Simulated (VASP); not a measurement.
# Zn (Im-3m) in VASP: a series of runs, part 2 of 3

VASP 6.6.1. The steps go on from the part before.

## Step 3: Single point, LDA

Input file INCAR:

```
SYSTEM = Zn
PREC = Accurate
ENCUT = 220
EDIFF = 1E-7
ISMEAR = -1
SIGMA = 0.15
LREAL = .False.
LASPH = .True.
NELM = 100
ALGO = Normal
ISIF = 2
LWAVE = .False.
LCHARG = .False.
NBANDS = 12
ADDGRID = .False.
```

Input file KPOINTS:

```
Automatic mesh
0
Gamma
  9 9 9
  0 0 0
```

Input file POSCAR:

```
Zn
1.0
   -1.5690370000      1.5690370000      1.5690370000
    1.5690370000     -1.5690370000      1.5690370000
    1.5690370000      1.5690370000     -1.5690370000
Zn
1
Direct
    0.0000000000      0.0000000000      0.0000000000
```

Potentials or basis: VASP PAW LDA potentials, release 64 (Zn).

The run is started by

```sh
$ cat potpaw_LDA.64/Zn/POTCAR > POTCAR
$ mpirun -np 1 vasp_std > vasp.out
```

OUTCAR:

```text
SYSTEM = Zn
   PREC = Accurate
   ENCUT = 220
   EDIFF = 1E-7
   ISMEAR = -1
   LREAL = .False.
   LASPH = .True.
   NELM = 100
   ISIF = 2

 Found     35 irreducible k-points:

 Following reciprocal coordinates:
            Coordinates               Weight
  0.000000  0.000000  0.000000      1.000000
  0.111111  0.000000  0.000000     12.000000
  0.222222  0.000000  0.000000     12.000000
  0.333333  0.000000  0.000000     12.000000
  0.444444  0.000000  0.000000     12.000000
  0.111111  0.111111  0.000000     24.000000
   k-points           NKPTS =     35   k-points in BZ     NKDIM =     35   number of bands    NBANDS=     12
   number of dos      NEDOS =    301   number of ions     NIONS =      1
   total plane-waves  NPLWV =   2744
   dimension x,y,z NGX =    14 NGY =   14 NGZ =   14
   dimension x,y,z NGXF=    28 NGYF=   28 NGZF=   28
   ions per type =               1
   NGX,Y,Z   is equivalent  to a cutoff of   8.56,  8.56,  8.56 a.u.
   NGXF,Y,Z  is equivalent  to a cutoff of  17.13, 17.13, 17.13 a.u.
 SYSTEM =  Zn
   PREC   = accura    normal or accurate (medium, high low for compatibility)
   ISTART =      0    job   : 0-new  1-cont  2-samecut
   ICHARG =      2    charge: 1-file 2-atom 10-const
   ISPIN  =      1    spin polarized calculation?
   LNONCOLLINEAR =      F non collinear calculations
   LSORBIT =      F    spin-orbit coupling
[... 67 lines left out ...]
      7      21.5251      0.00000
      8      21.5251      0.00000
      9      21.5251      0.00000
     10      23.7055      0.00000
     11      23.7055      0.00000
     12      23.7055      0.00000
[... 61 lines left out ...]
 k-point     6 :       0.1111    0.1111    0.0000
  band No.  band energies     occupation
      1      -6.4050      2.00000
      2      -5.3326      2.00000
      3      -5.2916      2.00000
      4      -4.9705      2.00000
      5      -4.8580      2.00000
      6      -4.7559      2.00000
      7      14.8479      0.00000
      8      15.3027      0.00000
      9      18.0152      0.00000
     10      21.9943      0.00000
     11      22.3275      0.00000
     12      24.3417      0.00000

 [... further k-points ...]

------------------------ aborting loop because EDIFF is reached ----------------------------------------

  FORCE on cell =-STRESS in cart. coord.  units (eV):
  Direction    XX          YY          ZZ          XY          YZ          ZX
  --------------------------------------------------------------------------------------
  -------------------------------------------------------------------------------------
  Total       -4.4934016     -4.4934016     -4.4934016      0.0000000      0.0000000     -0.0000000
  in kB     -465.9360024   -465.9360024   -465.9360024      0.0000000      0.0000000     -0.0000000
  external PRESSURE =    -465.9360024 kB  Pullay stress =       0.0000000 kB

 VOLUME and BASIS-vectors are now :
 -----------------------------------------------------------------------------
  energy-cutoff  :      220.00
  volume of cell :       15.45
      direct lattice vectors                 reciprocal lattice vectors
    -1.569037000  1.569037000  1.569037000     0.000000000  0.318666800  0.318666800
     1.569037000 -1.569037000  1.569037000     0.318666800  0.000000000  0.318666800
     1.569037000  1.569037000 -1.569037000     0.318666800  0.318666800  0.000000000

 POSITION                                       TOTAL-FORCE (eV/Angst)
 -----------------------------------------------------------------------------------
      0.00000      0.00000      0.00000         0.000000     -0.000000      0.000000
 -----------------------------------------------------------------------------------
    total drift:                               -0.000000     -0.000000     -0.000000

  FREE ENERGIE OF THE ION-ELECTRON SYSTEM (eV)
  ---------------------------------------------------
  free  energy   TOTEN  =        -1.5847307856 eV

  energy  without entropy=       -1.5582763512  energy(sigma->0) =       -1.57150357
```

stdout:

```text
POSCAR found type information on POSCAR Zn
 POSCAR found :  1 types and       1 ions
 scaLAPACK will be used
 LDA part: xc-table for (Slater(with rela. corr.)+CA(PZ))
 , standard interpolation
 POSCAR, INCAR and KPOINTS ok, starting setup
 FFT: planning ... GRIDC
 FFT: planning ... GRID_SOFT
 FFT: planning ... GRID
 WAVECAR not read
 entering main loop
```

Run time: 1.6 s. Hardware: 1 thread of Intel Xeon Platinum 8488C (Sapphire Rapids), shared host; peak memory 0.1 GiB.

The run converged, but a check on its numbers failed (symmetry, net force, bounds or a known fault of this set-up), so they aren't taken as properties of the crystal.

Caveat: the cutoff lies under the usual one of these potentials, so the numbers hold a large basis-set error; the pressure on the cell as given is tens of GPa.

## Step 4: Single point, LDA

INCAR, as its differences from that of step 3:

```diff
@@ -2,3 +2,3 @@
 PREC = Accurate
-ENCUT = 220
+ENCUT = 460
 EDIFF = 1E-7
```

Input file KPOINTS:

```
Automatic mesh
0
Gamma
  7 7 7
  0 0 0
```

POSCAR is that of step 3.

Potentials or basis: VASP PAW LDA potentials, release 64 (Zn).

The run is started by

```sh
$ cat potpaw_LDA.64/Zn/POTCAR > POTCAR
$ mpirun -np 1 vasp_std > vasp.out
```

OUTCAR:

```text
SYSTEM = Zn
   PREC = Accurate
   ENCUT = 460
   EDIFF = 1E-7
   ISMEAR = -1
   LREAL = .False.
   LASPH = .True.
   NELM = 100
   ISIF = 2

 Found     20 irreducible k-points:

 Following reciprocal coordinates:
            Coordinates               Weight
  0.000000  0.000000  0.000000      1.000000
  0.142857  0.000000  0.000000     12.000000
  0.285714  0.000000  0.000000     12.000000
  0.428571  0.000000  0.000000     12.000000
  0.142857  0.142857  0.000000     24.000000
  0.285714  0.142857  0.000000     48.000000
   k-points           NKPTS =     20   k-points in BZ     NKDIM =     20   number of bands    NBANDS=     12
   number of dos      NEDOS =    301   number of ions     NIONS =      1
   total plane-waves  NPLWV =   8000
   dimension x,y,z NGX =    20 NGY =   20 NGZ =   20
   dimension x,y,z NGXF=    40 NGYF=   40 NGZF=   40
   ions per type =               1
   NGX,Y,Z   is equivalent  to a cutoff of  12.23, 12.23, 12.23 a.u.
   NGXF,Y,Z  is equivalent  to a cutoff of  24.47, 24.47, 24.47 a.u.
 SYSTEM =  Zn
   PREC   = accura    normal or accurate (medium, high low for compatibility)
   ISTART =      0    job   : 0-new  1-cont  2-samecut
   ICHARG =      2    charge: 1-file 2-atom 10-const
   ISPIN  =      1    spin polarized calculation?
   LNONCOLLINEAR =      F non collinear calculations
   LSORBIT =      F    spin-orbit coupling
   LASPH  =      T    aspherical Exc in radial PAW
   ENCUT  =  460.0 eV  33.81 Ry    5.81 a.u.   4.75  4.75  4.75*2*pi/ulx,y,z
   NELM   =    100;   NELMIN=  2; NELMDL= -5     # of ELM steps
   EDIFF  = 0.1E-06   stopping-criterion for ELM
   LREAL  =      F    real-space projection
   EDIFFG = 0.1E-05   stopping-criterion for IOM
   NSW    =      0    number of steps for IOM
   IBRION =     -1    ionic relax: 0-MD 1-quasi-New 2-CG
   NFREE  =      0    steps in history (QN), initial steepest desc. (CG)
   ISIF   =      2    stress and relaxation
   ISYM   =      2    0-nonsym 1-usesym 2-fastsym
   POTIM  = 0.5000    time-step for ionic-motion
   TEBEG  =    0.0;   TEEND  =   0.0 temperature during run
   PSTRESS=    0.0 pullay stress
   NELECT =      12.0000    total number of electrons
   NUPDOWN=      -1.0000    fix difference up-down
   EMIN   =  10.00;   EMAX   =-10.00  energy-range for DOS
   EFERMI =   0.00;   METHOD = LEGACY
   ISMEAR =    -1;   SIGMA  =   0.15  broadening in eV -4-tet -1-fermi 0-gaus
   EFERMI_NEDOS =   21; number of points for ismear=-14 and -15
   IALGO  =     38    algorithm
   IMIX   =      4    mixing-type and parameters
     AMIX     =   0.40;   BMIX     =  1.00
     AMIX_MAG =   1.60;   BMIX_MAG =  1.00
  volume/ion in A,a.u.               =      15.45       104.27
  Fermi-wavevector in a.u.,A,eV,Ry     =   1.504811  2.843681 30.809811  2.264457
  Thomas-Fermi vector in A             =   2.615742
   LORBIT       =      0    0 simple, 1 ext, 2 COOP (PROOUT), +10 PAW based schemes
   GGA     = CA    functional components
   LHFCALC =     F    Hartree Fock is set to
   AEXX    =    0.0000 exact exchange contribution
   IVDW    =     0    specifies the selected vdW correction
   LEPSILON=     F    determine dielectric tensor
   LRPA    =     F    only Hartree local field effects (RPA)
 non-spin polarized calculation
  energy-cutoff  :      460.00
  volume of cell :       15.45
 maximum number of plane-waves:       369
   NGX =  9   NGY =  9   NGZ =  9

 number of electron      12.0000023 magnetization

 Free energy of the ion-electron system (eV)
  ---------------------------------------------------
  ext. energy  EPLUGINS =         0.00000000
  ---------------------------------------------------
  free energy    TOTEN  =        -1.77236753 eV

  energy without entropy =       -1.75127502  energy(sigma->0) =       -1.76182128

 E-fermi :   2.7380     XC(G=0): -11.8175

 val. band max:        2.5387076123   @ k =  -0.4286  -0.4286   0.1429
 cond. band min:       3.0123430525   @ k =  -0.4286  -0.4286   0.1429
 fundamental gap:      0.4736354402
 Fermi energy:         2.7380415754

 k-point     1 :       0.0000    0.0000    0.0000
  band No.  band energies     occupation
      1      -7.4885      2.00000
      2      -4.9877      2.00000
      3      -4.9877      2.00000
      4      -4.9877      2.00000
      5      -4.4836      2.00000
      6      -4.4836      2.00000
      7      21.5724      0.00000
      8      21.5724      0.00000
      9      21.5724      0.00000
     10      23.6930      0.00000
     11      23.6930      0.00000
     12      23.6930      0.00000

 k-point     2 :       0.1429    0.0000    0.0000
  band No.  band energies     occupation
      1      -6.8601      2.00000
      2      -5.0442      2.00000
      3      -4.9663      2.00000
      4      -4.8422      2.00000
      5      -4.5283      2.00000
      6      -4.4798      2.00000
      7      15.9958      0.00000
      8      18.7764      0.00000
      9      19.5625      0.00000
     10      21.1885      0.00000
     11      21.5322      0.00000
     12      23.6948      0.00000

 k-point     3 :       0.2857    0.0000    0.0000
  band No.  band energies     occupation
      1      -5.6645      2.00000
      2      -5.1703      2.00000
      3      -4.5534      2.00000
      4      -4.4971      2.00000
      5      -4.4680      2.00000
      6      -4.2804      2.00000
      7       9.2504      0.00000
      8      15.8302      0.00000
      9      17.0335      0.00000
     10      19.2390      0.00000
     11      20.2471      0.00000
     12      25.7383      0.00000

 k-point     4 :       0.4286    0.0000    0.0000
  band No.  band energies     occupation
      1      -5.5992      2.00000
      2      -5.2705      2.00000
      3      -4.5187      2.00000
      4      -4.4549      2.00000
      5      -4.1992      2.00000
      6      -1.2471      2.00000
      7       3.5844      0.00707
      8      14.1922      0.00000
      9      15.6681      0.00000
     10      18.2980      0.00000
     11      19.6396      0.00000
     12      29.0265      0.00000

 k-point     5 :       0.1429    0.1429    0.0000
  band No.  band energies     occupation
      1      -5.8135      2.00000
      2      -5.0488      2.00000
      3      -5.0436      2.00000
      4      -4.5794      2.00000
      5      -4.4979      2.00000
      6      -4.3427      2.00000
      7      12.6939      0.00000
      8      13.1446      0.00000
      9      16.8576      0.00000
     10      21.7649      0.00000
     11      22.2444      0.00000
     12      25.1224      0.00000

 k-point     6 :       0.2857    0.1429    0.0000
  band No.  band energies     occupation
      1      -5.4236      2.00000
      2      -5.1844      2.00000
      3      -4.6547      2.00000
      4      -4.5510      2.00000
      5      -4.4041      2.00000
      6      -2.3610      2.00000
      7       6.6932      0.00000
      8      10.9645      0.00000
      9      14.9846      0.00000
     10      20.6552      0.00000
     11      23.8272      0.00000
     12      25.3247      0.00000

 [... further k-points ...]

------------------------ aborting loop because EDIFF is reached ----------------------------------------

  FORCE on cell =-STRESS in cart. coord.  units (eV):
  Direction    XX          YY          ZZ          XY          YZ          ZX
  --------------------------------------------------------------------------------------
  -------------------------------------------------------------------------------------
  Total       -0.8458325     -0.8458325     -0.8458325     -0.0000000      0.0000000      0.0000000
  in kB      -87.7072289    -87.7072289    -87.7072289     -0.0000000      0.0000000      0.0000000
  external PRESSURE =     -87.7072289 kB  Pullay stress =       0.0000000 kB

 VOLUME and BASIS-vectors are now :
 -----------------------------------------------------------------------------
  energy-cutoff  :      460.00
  volume of cell :       15.45
      direct lattice vectors                 reciprocal lattice vectors
    -1.569037000  1.569037000  1.569037000     0.000000000  0.318666800  0.318666800
     1.569037000 -1.569037000  1.569037000     0.318666800  0.000000000  0.318666800
     1.569037000  1.569037000 -1.569037000     0.318666800  0.318666800  0.000000000

 POSITION                                       TOTAL-FORCE (eV/Angst)
 -----------------------------------------------------------------------------------
      0.00000      0.00000      0.00000        -0.000000      0.000000     -0.000000
 -----------------------------------------------------------------------------------
    total drift:                                0.000000     -0.000000      0.000000

  FREE ENERGIE OF THE ION-ELECTRON SYSTEM (eV)
  ---------------------------------------------------
  free  energy   TOTEN  =        -1.7723675339 eV

  energy  without entropy=       -1.7512750216  energy(sigma->0) =       -1.76182128
```

stdout:

```text
POSCAR found type information on POSCAR Zn
 POSCAR found :  1 types and       1 ions
 scaLAPACK will be used
 LDA part: xc-table for (Slater(with rela. corr.)+CA(PZ))
 , standard interpolation
 POSCAR, INCAR and KPOINTS ok, starting setup
 FFT: planning ... GRIDC
 FFT: planning ... GRID_SOFT
 FFT: planning ... GRID
 WAVECAR not read
 entering main loop
```

Wall time 2.4 s (1 thread of Intel Xeon Platinum 8488C (Sapphire Rapids), shared host); peak memory 0.11 GiB.

These settings aren't checked as converged: the numbers below hold their error.

What came out:

```
Free energy            : -1.7724 eV
Pressure               : -8.8 GPa
Band gap on the k mesh : none (metal or under the smearing width)
```

Caveat: the k mesh is coarse (spacing up to 0.40 Å⁻¹), so the values aren't converged.

(Part 2 of 3 ends here.)
